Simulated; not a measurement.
Compressing WN: a fit and a missing row

WN, P-6m2, a = 2.868 Å, c = 2.902 Å. The structure is a COD entry; whether it is the stable form wasn't checked. The program: PBE, PAW, 420 eV, Γ-centred 18×18×14 mesh on 2 atoms, Gaussian smearing 0.10 eV; no spin polarisation. Shape and atoms are relaxed at each volume; pressure is positive in compression.

```
V (Å³/atom) P (GPa)
      9.097        ?
      9.407    43.35
      9.717    26.47
     10.027    12.15
     10.338     0.00
     10.648   -10.32
     10.958   -19.07
     11.371   -28.67
```

**Question.** Take V0 = 10.338 Å³/atom, fit the third-order Birch–Murnaghan form to the other rows, and predict the missing pressure.

**Answer.** With the Eulerian strain f = ½[(V0/V)^(2/3) − 1] and y = P/[3f(1 + 2f)^(5/2)], the form is the line y = B0 + 1.5 B0 (B0′ − 4) f. Rows (f, y): 0.03247, 380.3; 0.02108, 377.5; 0.01029, 374.0; -0.00975, 370.6; -0.01904, 367.9; -0.03076, 364.1. Means f = 0.0007150, y = 372.40; Σ(Δf)² = 0.003005, ΣΔfΔy = 0.7390; the slope is their ratio. y = 372.2 + 245.9 f GPa, so B0 = 372.2 GPa and B0′ = 4 + 2 × (245.9)/(3 × 372.2) = 4.44. At V = 9.097, f = 0.04450, y = 383.14 and P = 63.30 GPa. The run gave 63.24 GPa, so the fit is 0.06 GPa too high, a small miss on the scale of the series.

The cell has an odd number of electrons and ran without spin polarisation, so a magnetic or disproportionated state may lie lower. Spin–orbit coupling is left out, which can shift energies with elements as heavy as these.

Cost: 8 runs of about 5.9 core-minutes in all, on Intel Xeon Platinum 8259CL (Skylake/Cascade Lake) (shared hosts).